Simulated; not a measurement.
**⁴¹K nuclear quadrupole resonance in K₂HS₂NO₆**

Cell: an entry of the Crystallography Open Database (COD), its atoms then relaxed with PBE in this cell.

Space group C2/c (No. 15); a = 12.4300, b = 7.4580, c = 7.1750 Å, β = 91.18°.

```csv
site,Wyckoff,site symmetry,x,y,z
K,8f,1,0.8453,0.1374,0.6343
H,4e,2,0.5000,0.9422,0.7500
S,8f,1,0.3988,0.1761,0.6311
N,4e,2,0.5000,0.0786,0.7500
O13,8f,1,0.3304,0.0235,0.5800
O17,8f,1,0.4443,0.2722,0.4710
O21,8f,1,0.3487,0.3024,0.7609
```

One atom of each set is listed; the run and its k-mesh use a cell of 24 atoms with edges of 7.25, 7.25, 7.18 Å.

Method: Kohn–Sham DFT, PBE, plane waves and PAW, scalar-relativistic, 420 eV cutoff, Γ-centred 3×3×3 k-points, Fermi–Dirac smearing 0.02 eV.

⁴¹K: I = 3/2, Q = 73.40 mb (year-2017 value). Static lattice, zero field.

**Question.** At which frequencies do the ⁴¹K NQR lines lie?

**Answer.** For I = 3/2 there is one line, ν = (|C_Q|/2)(1 + η²/3)^½.

```json
{"site": "K", "atoms": "4", "V_zz (10²¹ V/m²)": "-1.17", "C_Q (MHz)": "-2.07", "η": "0.79", "line frequencies (MHz)": "1.14"}
```

**Question.** And for K-39 (I = 3/2, Q = 60.30 mb) on K?

**Answer.** C_Q scales with Q to -1.70 MHz, with lines at 0.935 MHz.

Run time: the run behind this (24 atoms in its input) took 3.7 min (wall time) on one thread of Arm Neoverse N1. The command was `dft run input.yaml --threads 1 --pin off --max-ram 3072MiB --backend cpu --events-out ev --progress --plain --runs-dir out`. The host was shared with other jobs. The program was a development build.
